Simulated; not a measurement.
**VO2: magnetic states**

Aim: for VO2, compare magnetic states.

The COD entry's cell or inner coordinates are ideal or old and differ from later refinements, so a difference from it is no clean test against experiment.

Method: DFT LDA, scalar-relativistic, plane waves, PAW.

## 1. The starting structure

It takes space group P2_1/c (No. 14, monoclinic). The conventional cell has a = 5.356 Å, b = 4.525 Å, c = 5.382 Å, α = 90.00°, β = 115.22°, γ = 90.00°. V (site symmetry 1) is surrounded by 6 O at 1.76 to 2.09 Å. O (site symmetry 1) is surrounded by 3 V at 1.85 to 2.02 Å. O (site symmetry 1) has 3 V at 1.76 to 2.09 Å as nearest neighbours.

As a file:

```
CELL_PARAMETERS angstrom
5.35602 0.00000 0.00000
0.00000 4.52539 0.00000
-2.29347 0.00000 4.86928
ATOMIC_POSITIONS crystal
V 0.23890 0.02019 0.21244
V 0.76110 0.52019 0.28756
V 0.76110 0.97981 0.78756
V 0.23890 0.47981 0.71244
O 0.10430 0.78780 0.89880
O 0.89570 0.28780 0.60120
O 0.89570 0.21220 0.10120
O 0.10430 0.71220 0.39880
O 0.40580 0.29300 0.10400
O 0.59420 0.79300 0.39600
O 0.59420 0.70700 0.89600
O 0.40580 0.20700 0.60400
```

The structure rests on an entry of the Crystallography Open Database; cell or positions may have been set otherwise for this series.

## 2. Single point: VO2, no spin

The input, input.yaml:

```yaml
crystal:
  lattice:
    - [5.3560223591, 0.0, 0.0]
    - [0.0, 4.525392, 0.0]
    - [-2.2934670346, 0.0, 4.8692806705]
  atoms:
    - { symbol: V, position: [0.2389, 0.02019, 0.21244] }
    - { symbol: V, position: [0.7611, 0.52019, 0.28756] }
    - { symbol: V, position: [0.7611, 0.97981, 0.78756] }
    - { symbol: V, position: [0.2389, 0.47981, 0.71244] }
    - { symbol: O, position: [0.1043, 0.7878, 0.8988] }
    - { symbol: O, position: [0.8957, 0.2878, 0.6012] }
    - { symbol: O, position: [0.8957, 0.2122, 0.1012] }
    - { symbol: O, position: [0.1043, 0.7122, 0.3988] }
    - { symbol: O, position: [0.4058, 0.293, 0.104] }
    - { symbol: O, position: [0.5942, 0.793, 0.396] }
    - { symbol: O, position: [0.5942, 0.707, 0.896] }
    - { symbol: O, position: [0.4058, 0.207, 0.604] }
scf:
  occupations: { method: gaussian, width: 0.02 }
output:
  write_density: true
  write_potential: true
  elf: true
  volumetric_format: npy
hamiltonian:
  xc: lda
kpoints:
  mp_grid: { grid: [6, 6, 6] }
```

The run is started by

```
$ dft run input.yaml --threads 2 --pin off --max-ram 6144MiB --backend cpu --events-out ev --progress --plain --runs-dir out
```

Log:

```text
Warning: RAYON_NUM_THREADS=2 ignored (pool sized by the plan → 2); use --threads N
Engine: dft, x86_64-unknown-linux-gnu
Pseudopotentials: kind: paw
Pseudopotential: V, paw, valence charge 13, recommended cutoff 420 eV (normal), V.paw
Pseudopotential: O, paw, valence charge 6, recommended cutoff 420 eV (normal), O.paw
Functional definition: SPW92
  exchange = slater_x
  correlation = pw_c
Crystal: 12 atoms, lattice volume = 118.022 Å³
Basis set: ecut = 420 eV, 2313 PW (Γ)
Bands: 62, of which v1, the nominal top of the filled ones, is band 50 counted from 1 (49 counted from 0)
Symmetry: 4 space group operations
Space group: P21/c (ITA 14), of the structure as read, at distance tolerance 4.9e-5 Å
k-points: 80 of 216
Non-local potential: V, projectors of the file, l = 0: 3, l = 1: 2, l = 2: 3, l = 3: 1
Non-local potential: O, projectors of the file, l = 0: 2, l = 1: 2, l = 2: 1
PAW form: soft (Blöchl's): semilocal exchange-correlation on the pseudo side does not see the compensation charge
PAW frozen core: V, regenerated for the run's functional, and the local potential with it (the file was generated under x = pbe(κ = 0.804, μ = 0.2195149727645171), c = pbe(β = 0.06672455060314922))
PAW frozen core: O, regenerated for the run's functional, and the local potential with it (the file was generated under x = pbe(κ = 0.804, μ = 0.2195149727645171), c = pbe(β = 0.06672455060314922))
PAW one-centre angular grid: V, 590 points (default); XC on 64 Gauss nodes
PAW one-centre angular grid: O, 110 points (default); XC on 64 Gauss nodes
Initial density: superposition of atomic densities (neutral atoms: chi_scale 0, normalization atom), corrected by the library's trained network
Initial wavefunctions: pseudopotential atomic-orbital guess
Functional: x = slater, c = lda
SCF iter   1: F=—  HF=-15892.687186 eV  |F-HF|=—  |Δ(HF+E_count)|=         —  Δρ=2.50e-2  dr2=5.91e-1  ethr=1.77e-3  ⟨swp⟩=5.6  Hψ=16540  notcnv=0  defer=1
preconditioner: auto → LDOS  [metal: Δε(μ)=0.004 eV  Ē_g=9.023 eV  σ=0.020 eV  W_gap=0.10  n_scr=34 (ndim 8)  ℏωp=28.2 eV  f_vac=0.021  D(μ)=9.64/eV (n_scr^D=118)  β→1.0]
SCF iter   2: F=—  HF=-15892.610371 eV  |F-HF|=—  |Δ(HF+E_count)|=   7.68e-2  Δρ=1.68e-2  dr2=1.83e-1  ethr=5.91e-4  ⟨swp⟩=2.0  Hψ=8882  notcnv=0  defer=482
SCF iter   3: F=—  HF=-15892.557138 eV  |F-HF|=—  |Δ(HF+E_count)|=   5.32e-2  Δρ=2.83e-3  dr2=7.78e-3  ethr=1.83e-4  ⟨swp⟩=2.0  Hψ=7676  notcnv=0  defer=482
SCF iter   4: F=—  HF=-15892.555916 eV  |F-HF|=—  |Δ(HF+E_count)|=   1.22e-3  Δρ=1.05e-3  dr2=4.90e-4  ethr=7.78e-6  ⟨swp⟩=2.0  Hψ=6997  notcnv=0  defer=482
SCF iter   5: F=—  HF=-15892.555742 eV  |F-HF|=—  |Δ(HF+E_count)|=   1.74e-4  Δρ=2.62e-4  dr2=5.50e-5  ethr=4.90e-7  ⟨swp⟩=2.0  Hψ=8481  notcnv=0  defer=482
SCF iter   6: F=—  HF=-15892.555730 eV  |F-HF|=—  |Δ(HF+E_count)|=   1.19e-5  Δρ=6.01e-5  dr2=2.65e-6  ethr=5.50e-8  ⟨swp⟩=2.0  Hψ=6662  notcnv=0  defer=482
SCF iter   7: F=—  HF=-15892.555730 eV  |F-HF|=—  |Δ(HF+E_count)|=   2.15e-7  Δρ=2.00e-5  dr2=2.91e-7  ethr=2.65e-9  ⟨swp⟩=2.0  Hψ=6520  notcnv=0  defer=482
SCF iter   8: F=-15892.555730 eV  HF=-15892.555730 eV  |F-HF|=4.31e-9  |Δ(HF+E_count)|=   5.52e-8  Δρ=3.93e-6  dr2=1.24e-8  ethr=1.00e-10  ⟨swp⟩=6.8  Hψ=12691  notcnv=0
SCF 1 converged in 8 iterations: F = -15892.555730 eV  dr2 = 1.24e-8
SCF converged after 8 iterations
Free energy (F): -15892.555730 eV
Harris-Foulkes:  -15892.555730 eV  (|F-HF|=4.31e-9)
Internal energy: -15892.553507 eV  (E = F + TS)
E sigma→0 (E₀):  -15892.554618 eV
Entropy (-TS):   -0.002223 eV (-0.185 meV/atom)
Fermi energy:    10.780828 eV
--- Per-component energies (eV) ---
  E_band       = -908.263683
  E_kinetic    = 2728.826563
  E_local      = -7149.845323  (includes V_loc(G=0)·N_el)
  E_nonlocal   = 217.400566
  E_hartree    = 2881.917407
  E_xc         = -1094.404372
  E_vxc        = -1401.532290  (∫ρ·V_xc dr)
  E_paw        = -5410.044648  (= ΣΔE_a)
  E_vpaw       = -1066.962537  (= ΣTr[D̂ρ^β])
  E_aug_tail   = 0.020893  (compensation charges beyond the density's cutoff)
  E_ewald      = -8068.584564
  E_core_change = 2.159971  (= ΣΔE_core)
  E_smearing   = -0.002223  (= −TS)
  E_closure    = -0.000000  (closes the sum)
  Σ components = -15892.555730   (vs F -15892.555730, Δ=0.00e0)
--- Band table (eV; the first three rows and the last of 80) ---
  k-point 0: bands = ["-54.1579", "-54.1472", "-54.1024", "-54.1019", "-28.6145", "-28.6046", "-28.5998", "-28.5675", "-28.5263", "-28.4773", "-28.1427", "-28.1397", "-28.0998", "-28.0814", "-28.0396", "-28.0385", "-9.1362", "-7.8362", "-7.8145", "-7.5716", "-7.2281", "-7.2144", "-7.1603", "-7.1430", "3.0360", "3.6570", "3.6634", "3.6891", "3.6959", "4.4583", "4.5104", "5.3223", "5.3547", "5.5364", "5.6932", "6.2883", "6.3168", "6.3998", "6.5205", "6.8150", "6.9509", "6.9621", "7.5795", "7.8891", "8.0346", "8.1404", "8.4076", "9.2344", "10.2960", "10.2960", "10.7378", "10.7921", "11.0612", "11.0814", "11.3901", "12.0691", "12.2586", "12.3407", "12.4956", "12.9146", "13.1793", "13.4547"]
  k-point 1: bands = ["-54.1562", "-54.1468", "-54.1032", "-54.1031", "-28.6085", "-28.6038", "-28.5986", "-28.5682", "-28.5123", "-28.4716", "-28.1478", "-28.1425", "-28.1056", "-28.0921", "-28.0419", "-28.0409", "-9.0433", "-7.8809", "-7.7806", "-7.5476", "-7.3137", "-7.2382", "-7.1772", "-7.1626", "3.1660", "3.7289", "3.8148", "3.8380", "3.9025", "4.3769", "4.4478", "5.2493", "5.2534", "5.4379", "5.7601", "6.0086", "6.3179", "6.5417", "6.5535", "6.6510", "6.8904", "7.1159", "7.3964", "7.8084", "7.9158", "8.0733", "8.2557", "9.1273", "10.3783", "10.4641", "10.7287", "10.7816", "11.1935", "11.2081", "11.4422", "12.0856", "12.1931", "12.3623", "12.4785", "12.9471", "13.1877", "13.5069"]
  k-point 2: bands = ["-54.1523", "-54.1466", "-54.1054", "-54.1052", "-28.6008", "-28.5970", "-28.5951", "-28.5732", "-28.4788", "-28.4576", "-28.1660", "-28.1588", "-28.1108", "-28.1068", "-28.0467", "-28.0462", "-8.7849", "-8.0751", "-7.6884", "-7.4864", "-7.4448", "-7.3030", "-7.2224", "-7.2176", "3.5153", "3.8880", "4.1090", "4.1658", "4.2846", "4.3952", "4.5159", "4.9613", "4.9746", "5.4211", "5.5111", "5.9005", "6.0021", "6.4868", "6.5468", "6.6739", "6.7543", "6.8093", "7.3495", "7.6456", "7.7161", "7.9581", "8.2627", "8.8587", "10.5823", "10.7033", "10.7453", "10.7982", "11.4037", "11.4170", "11.6107", "12.0069", "12.1256", "12.3391", "12.4855", "12.8371", "13.3633", "13.6087"]
  k-point 79: bands = ["-54.1524", "-54.1524", "-54.1022", "-54.1022", "-28.6053", "-28.6053", "-28.5967", "-28.5967", "-28.4960", "-28.4960", "-28.1404", "-28.1404", "-28.0913", "-28.0913", "-28.0388", "-28.0388", "-8.2683", "-8.2683", "-7.8489", "-7.8489", "-7.3143", "-7.3143", "-7.2004", "-7.2004", "3.3455", "3.3455", "3.7123", "3.7123", "4.3732", "4.3732", "5.3365", "5.3365", "5.4301", "5.4301", "6.2275", "6.2275", "6.4136", "6.4136", "6.6782", "6.6782", "6.8052", "6.8052", "7.5488", "7.5488", "7.6852", "7.6852", "7.9579", "7.9579", "10.2661", "10.2661", "10.6158", "10.6158", "11.2054", "11.2054", "12.1713", "12.1713", "12.3290", "12.3290", "12.5572", "12.5572", "13.4387", "13.4387"]
```

It took 8.6 s on 2 threads of Intel Xeon 6975P-C (Granite Rapids), shared host; peak memory 0.7 GiB.

Density in a lattice plane of the grid's cell (edges 5.36 and 5.38 Å, at 0.207 of the third edge), which holds O.

Values in e/Å³, 12 rows by 12 columns:
```
0.14 0.09 0.12 0.25 0.34 0.21 0.10 0.08 0.18 0.47 0.62 0.35
0.17 0.12 0.10 0.12 0.14 0.17 0.20 0.18 0.20 0.32 0.28 0.20
0.61 0.27 0.14 0.17 0.37 0.92 1.00 0.46 0.25 0.30 0.40 0.68
1.61 0.38 0.17 0.38 1.85 5.29 3.31 0.66 0.21 0.38 1.45 3.18
1.12 0.24 0.19 0.83 4.80 6.77 2.39 0.35 0.17 0.70 3.23 4.13
0.31 0.11 0.19 0.81 2.65 2.14 0.51 0.12 0.15 0.63 1.66 1.20
0.10 0.08 0.15 0.37 0.55 0.33 0.13 0.07 0.12 0.27 0.36 0.22
0.17 0.16 0.19 0.30 0.28 0.20 0.17 0.12 0.10 0.12 0.13 0.15
0.91 0.44 0.46 0.76 0.60 0.73 0.66 0.28 0.11 0.13 0.36 0.92
2.69 0.65 0.57 0.82 1.46 3.06 1.75 0.38 0.13 0.37 2.23 5.08
1.88 0.39 0.31 0.73 2.82 4.05 1.30 0.23 0.15 0.97 5.28 6.55
0.45 0.16 0.19 0.58 1.47 1.11 0.31 0.09 0.18 1.00 2.86 1.89
```
Columns run along the first of these edges and rows up along the second, over one cell in 12 and 12 even steps from the bottom left corner. Atoms in the plane (fractional): O at (0.90, 0.10), O at (0.41, 0.60).

ELF in the same plane.

Ten even steps from ' ' (0.03) to '@' (0.82):
```
::..    ..--**##%%%%**==..      ::++##%%%%%%##++
          ..--====--..          ..::======--::..
                      ......      ......        
==--::..        ..::==++**++--..          ..::--
%%**==::      ::++##@@@@@@%%**::      ..::++##%%
@@%%**::    ::**@@@@@@@@@@@@##--    ..==##@@@@@@
@@@@++::  ::**@@@@%%**##@@@@##::  ..==%%@@@@@@@@
@@%%==....==%%@@%%++==##@@@@++..  --##@@@@%%%%@@
@@**::  ::**@@@@%%**##@@@@##::  ..==%%@@@@@@@@@@
**::    ::**@@@@@@@@@@@@##--    ..++%%@@@@@@@@%%
..      ::++##@@@@@@##++::      ..--**%%%%%%##==
        ..::--====--::..          ::--++==--..  
......                  ..          ......    ..
**++--..........  ..::--==--::..        ..::==++
@@%%==::..::::....--**%%%%##++::      ::++%%@@@@
@@@@++::..::::::==%%@@@@@@%%**::    --##@@@@@@@@
@@@@==......::==%%@@@@@@@@@@**::  ::**@@@@%%**%%
@@%%--    ..==##@@@@%%@@@@%%==    ==%%@@%%====%%
@@**::    --**@@@@@@@@@@%%++..  ..**@@@@%%**##@@
##--..  ..==##@@@@@@@@%%**::    ::##@@@@@@@@@@@@
```
Columns run along the first of these edges and rows up along the second, over one cell in 24 and 20 even steps from the bottom left corner. Atoms in the plane (fractional): O at (0.90, 0.10), O at (0.41, 0.60).

Both are smooth fields of the valence electrons: close to the nuclei they are not physical.

Maxima of ELF outside the ion cores: 0.84 in the shell around O, 0.6 Å from O; 0.84 on the O–V line, 0.7 Å from O; 0.83 beside O, off the lines to its neighbours, 0.6 Å from O.

## 3. Single point: moments ++−−

The input, input.yaml:

```yaml
crystal:
  lattice:
    - [5.3560223591, 0.0, 0.0]
    - [0.0, 4.525392, 0.0]
    - [-2.2934670346, 0.0, 4.8692806705]
  atoms:
    - { symbol: V, position: [0.2389, 0.02019, 0.21244], spin: 1.0 }
    - { symbol: V, position: [0.7611, 0.52019, 0.28756], spin: 1.0 }
    - { symbol: V, position: [0.7611, 0.97981, 0.78756], spin: -1.0 }
    - { symbol: V, position: [0.2389, 0.47981, 0.71244], spin: -1.0 }
    - { symbol: O, position: [0.1043, 0.7878, 0.8988] }
    - { symbol: O, position: [0.8957, 0.2878, 0.6012] }
    - { symbol: O, position: [0.8957, 0.2122, 0.1012] }
    - { symbol: O, position: [0.1043, 0.7122, 0.3988] }
    - { symbol: O, position: [0.4058, 0.293, 0.104] }
    - { symbol: O, position: [0.5942, 0.793, 0.396] }
    - { symbol: O, position: [0.5942, 0.707, 0.896] }
    - { symbol: O, position: [0.4058, 0.207, 0.604] }
magnetization:
  spin_polarized: true
scf:
  occupations: { method: gaussian, width: 0.02 }
output:
  populations: true
hamiltonian:
  xc: lda
kpoints:
  mp_grid: { grid: [6, 6, 6] }
```

The run is started by

```
$ dft run input.yaml --threads 2 --pin off --max-ram 6144MiB --backend cpu --events-out ev --progress --plain --runs-dir out
```

Log, shortened:

```text
Warning: RAYON_NUM_THREADS=2 ignored (pool sized by the plan → 2); use --threads N
[...]
[... 4 set-up lines as earlier in the session ...]
[...]
Crystal: 12 atoms, lattice volume = 118.022 Å³
Basis set: ecut = 420 eV, 2313 PW (Γ)
Bands: 64, of which v1, the nominal top of the filled ones, is band 50 counted from 1 (49 counted from 0)
Symmetry: 2 space group operations
Space group: P21 (ITA 4), of the structure as read, at distance tolerance 4.9e-5 Å
Magnetic group: BNS 14.78 (UNI 85), of the structure as read, at distance tolerance 4.9e-5 Å
k-points: 80 of 216 (time reversal used)
[...]
Starting moments: Σ|m| = 4 μB on 4 of 12 sites
[...]
SCF converged after 14 iterations
Magnetization: 0.3599 μB (50.1800 up, 49.8200 down)
Absolute magnetization: 0.4097 μB (∫|ρ↑−ρ↓|, with the PAW one-centre terms)
Spin contamination: 0.0064 ħ² per cell (⟨S²⟩ above its minimum at these occupations)
[...]
Free energy (F): -15892.558081 eV
[...]
E sigma→0 (E₀):  -15892.557281 eV
Entropy (-TS):   -0.001600 eV (-0.133 meV/atom)
Fermi energy:    10.798145 eV
[...]
--- Band table (eV; the first three rows and the last of 160) ---
[...]
--- Löwdin populations: 12 sites ---
  site symbol       q [e]    m [muB]
     0      V     11.7331     0.0939
     1      V     11.7331     0.0939
     2      V     11.7331     0.0939
     3      V     11.7331     0.0939
     4      O      6.5899    -0.0018
     5      O      6.5899    -0.0018
     6      O      6.5899    -0.0018
     7      O      6.5899    -0.0018
     8      O      6.5918    -0.0029
     9      O      6.5918    -0.0029
    10      O      6.5918    -0.0029
    11      O      6.5918    -0.0029
  spilling = 0.003409 (of n_electrons = 100.000000)
```

Wall time 2.4 min (2 threads of Intel Xeon 6975P-C (Granite Rapids), shared host); peak memory 1 GiB.

Per atom:

| atom | moment in the atom's sphere (μB) | Löwdin electrons |
| --- | --- | --- |
| V1 | 0.06 | 11.73 |
| V2 | 0.06 | 11.73 |
| V3 | 0.06 | 11.73 |
| V4 | 0.06 | 11.73 |
| O5 | 0.00 | 6.59 |
| O6 | 0.00 | 6.59 |
| O7 | 0.00 | 6.59 |
| O8 | 0.00 | 6.59 |
| O9 | 0.00 | 6.59 |
| O10 | 0.00 | 6.59 |
| O11 | 0.00 | 6.59 |
| O12 | 0.00 | 6.59 |

The Löwdin counts miss 0.34 of the 100 electrons, which the atomic orbitals do not span, so they are no charges.

## 4. Single point: moments ++++

input.yaml, as its differences from that of step 3:

```diff
@@ -8,4 +8,4 @@
     - { symbol: V, position: [0.7611, 0.52019, 0.28756], spin: 1.0 }
-    - { symbol: V, position: [0.7611, 0.97981, 0.78756], spin: -1.0 }
-    - { symbol: V, position: [0.2389, 0.47981, 0.71244], spin: -1.0 }
+    - { symbol: V, position: [0.7611, 0.97981, 0.78756], spin: 1.0 }
+    - { symbol: V, position: [0.2389, 0.47981, 0.71244], spin: 1.0 }
     - { symbol: O, position: [0.1043, 0.7878, 0.8988] }
```

The run is started by

```
$ dft run input.yaml --threads 2 --pin off --max-ram 6144MiB --backend cpu --events-out ev --progress --plain --runs-dir out
```

Log, shortened:

```text
Warning: RAYON_NUM_THREADS=2 ignored (pool sized by the plan → 2); use --threads N
[...]
[... 4 set-up lines as earlier in the session ...]
[...]
Crystal: 12 atoms, lattice volume = 118.022 Å³
Basis set: ecut = 420 eV, 2313 PW (Γ)
Bands: 64, of which v1, the nominal top of the filled ones, is band 50 counted from 1 (49 counted from 0)
[... 2 set-up lines as earlier in the session ...]
Magnetic group: BNS 14.75 (UNI 82), of the structure as read, at distance tolerance 4.9e-5 Å
k-points: 80 of 216
[...]
Starting moments: Σ|m| = 4 μB on 4 of 12 sites
[...]
SCF converged after 13 iterations
Magnetization: 0.3599 μB (50.1799 up, 49.8201 down)
Absolute magnetization: 0.4097 μB (∫|ρ↑−ρ↓|, with the PAW one-centre terms)
Spin contamination: 0.0064 ħ² per cell (⟨S²⟩ above its minimum at these occupations)
[...]
Free energy (F): -15892.558081 eV
[...]
E sigma→0 (E₀):  -15892.557281 eV
Entropy (-TS):   -0.001600 eV (-0.133 meV/atom)
Fermi energy:    10.798151 eV
[...]
--- Band table (eV; the first three rows and the last of 160) ---
[...]
--- Löwdin populations: 12 sites ---
  site symbol       q [e]    m [muB]
     0      V     11.7331     0.0939
     1      V     11.7331     0.0939
     2      V     11.7331     0.0939
     3      V     11.7331     0.0939
     4      O      6.5899    -0.0018
     5      O      6.5899    -0.0018
     6      O      6.5899    -0.0018
     7      O      6.5899    -0.0018
     8      O      6.5918    -0.0029
     9      O      6.5918    -0.0029
    10      O      6.5918    -0.0029
    11      O      6.5918    -0.0029
  spilling = 0.003409 (of n_electrons = 100.000000)
```

It took 76 s on 2 threads of Intel Xeon 6975P-C (Granite Rapids), shared host; peak memory 1 GiB.

Per atom:

| atom | moment in the atom's sphere (μB) | Löwdin electrons |
| --- | --- | --- |
| V1 | 0.06 | 11.73 |
| V2 | 0.06 | 11.73 |
| V3 | 0.06 | 11.73 |
| V4 | 0.06 | 11.73 |
| O5 | 0.00 | 6.59 |
| O6 | 0.00 | 6.59 |
| O7 | 0.00 | 6.59 |
| O8 | 0.00 | 6.59 |
| O9 | 0.00 | 6.59 |
| O10 | 0.00 | 6.59 |
| O11 | 0.00 | 6.59 |
| O12 | 0.00 | 6.59 |

The Löwdin counts miss 0.34 of the 100 electrons, which the atomic orbitals do not span, so they are no charges.

(Continued in part 2 of 2.)
